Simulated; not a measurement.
A plane-wave DFT run (scalar-relativistic PAW potentials unless the input names others): input and command.

```yaml
crystal:
  lattice:
    - [3.8916135064, 0.0, 0.0]
    - [0.0, 3.8916135064, 0.0]
    - [0.0, 0.0, 3.8916135064]
  atoms:
    - { symbol: Nb, position: [0.0, 0.0, 0.0] }
    - { symbol: Rh, position: [0.0, 0.5, 0.5] }
    - { symbol: Rh, position: [0.5, 0.0, 0.5] }
    - { symbol: Rh, position: [0.5, 0.5, 0.0] }
basis:
  ecutwfc: 420
  ecutrho_ratio: 12
kpoints:
  mp_grid: { grid: [12, 12, 12] }
hamiltonian:
  xc: pbesol
  hubbard: { sites: [{ species: Rh, l: d, u_eff: 5.0 }], double_counting: amf }
scf:
  occupations: { method: gaussian, width: 0.1 }
output:
  forces: true
  eigenvalues: true
  stress: true
```

```bash
dft run input.yaml --threads 1 --pin off --max-ram 2560MiB --backend cpu --events-out ev --progress --plain --runs-dir out
```

Abridged log:
```
Basis set: ecut = 420 eV, 1189 PW (Γ), exchange–correlation on 96×96×96 points (8 copies of the dense FFT grid, shifted against one another)
Bands: 39, of which v1, the nominal top of the filled ones, is band 32 counted from 1 (31 counted from 0)
Symmetry: 48 space group operations
k-points: 84 of 1728
SCF iter   1: F=—  HF=-23518.058999 eV  |F-HF|=—  |Δ(HF+E_count)|=         —  Δρ=1.80e-1  dr2=2.47e1  ethr=3.10e-3  ⟨swp⟩=5.2  Hψ=10579  notcnv=0
SCF iter   2: F=—  HF=-23514.460825 eV  |F-HF|=—  |Δ(HF+E_count)|=    3.60e0  Δρ=6.16e-2  dr2=2.83e0  ethr=3.10e-3  ⟨swp⟩=2.7  Hψ=6911  notcnv=0  defer=108
SCF iter   3: F=—  HF=-23514.179404 eV  |F-HF|=—  |Δ(HF+E_count)|=   2.81e-1  Δρ=3.68e-2  dr2=6.08e-1  ethr=3.10e-3  ⟨swp⟩=2.0  Hψ=4349  notcnv=0  defer=100
SCF iter   4: F=—  HF=-23514.110819 eV  |F-HF|=—  |Δ(HF+E_count)|=   6.86e-2  Δρ=8.68e-3  dr2=8.32e-2  ethr=9.50e-4  ⟨swp⟩=2.3  Hψ=5375  notcnv=0  defer=103
SCF iter   5: F=—  HF=-23514.101914 eV  |F-HF|=—  |Δ(HF+E_count)|=   8.91e-3  Δρ=3.42e-3  dr2=1.20e-2  ethr=1.30e-4  ⟨swp⟩=2.0  Hψ=4575  notcnv=0  defer=102
SCF iter   6: F=—  HF=-23514.100124 eV  |F-HF|=—  |Δ(HF+E_count)|=   1.79e-3  Δρ=8.99e-4  dr2=6.31e-4  ethr=1.87e-5  ⟨swp⟩=1.6  Hψ=3454  notcnv=0  defer=102
SCF iter   7: F=—  HF=-23514.099982 eV  |F-HF|=—  |Δ(HF+E_count)|=   1.42e-4  Δρ=1.70e-4  dr2=2.21e-5  ethr=9.85e-7  ⟨swp⟩=2.0  Hψ=4376  notcnv=0  defer=102
SCF iter   8: F=—  HF=-23514.099974 eV  |F-HF|=—  |Δ(HF+E_count)|=   7.54e-6  Δρ=4.15e-5  dr2=1.06e-6  ethr=3.46e-8  ⟨swp⟩=2.0  Hψ=4743  notcnv=0  defer=102
SCF iter   9: F=—  HF=-23514.099974 eV  |F-HF|=—  |Δ(HF+E_count)|=   2.07e-7  Δρ=1.89e-5  dr2=2.90e-7  ethr=1.56e-10  ⟨swp⟩=9.5  Hψ=14312  notcnv=0
SCF iter  10: F=-23514.099974 eV  HF=-23514.099974 eV  |F-HF|=2.06e-9  |Δ(HF+E_count)|=   2.63e-8  Δρ=3.03e-6  dr2=3.64e-9  ethr=1.56e-10  ⟨swp⟩=3.9  Hψ=9581  notcnv=0
SCF 1 converged in 10 iterations: F = -23514.099974 eV  dr2 = 3.64e-9
SCF converged after 10 iterations
Free energy (F): -23514.099974 eV
Harris-Foulkes:  -23514.099974 eV  (|F-HF|=2.06e-9)
Internal energy: -23514.090573 eV  (E = F + TS)
E sigma→0 (E₀):  -23514.095274 eV
Entropy (-TS):   -0.009401 eV (-2.350 meV/atom)
Fermi energy:    21.185291 eV
DFT+U double counting: amf (around mean field; hamiltonian.hubbard.double_counting)
--- Forces (eV/Å), atoms counted from 1 ---
  atom   1  Nb     0.00000000     0.00000000     0.00000000
  atom   2  Rh     0.00000000     0.00000000     0.00000000
  atom   3  Rh     0.00000000     0.00000000     0.00000000
  atom   4  Rh     0.00000000     0.00000000     0.00000000
--- Stress (GPa, compression-positive) ---
       -8.538109       0.000000       0.000000
        0.000000      -8.538109       0.000000
        0.000000       0.000000      -8.538109
  P = ⅓ Tr σ = -8.5381 GPa (-85.381 kbar)
Occupation matrices written to <dir>
```

Apart from outputs and empty bands, the input differs from a reference run on usual settings in basis.ecutrho_ratio: not typed → 12; hamiltonian.hubbard: not typed → {"sites": [{"species": "Rh", "l": "d", "u_eff": 5.0}], "double_counting": "amf"}. The reference, at the same geometry (not necessarily relaxed), gave pressure -9.30 GPa, largest force 0.000 eV/Å, no gap on the mesh. This run converged in 10 SCF iterations (reference: 6) with an energy at zero smearing 68.94 meV/atom below the reference's (the Hamiltonian itself differs), pressure -8.54 GPa, largest force 0.000 eV/Å, no gap on the mesh.

It took 8.5 s on 1 thread of Intel(R) Xeon(R) 6975P-C (Granite Rapids), with other jobs on the host, peak memory 0.73 GiB.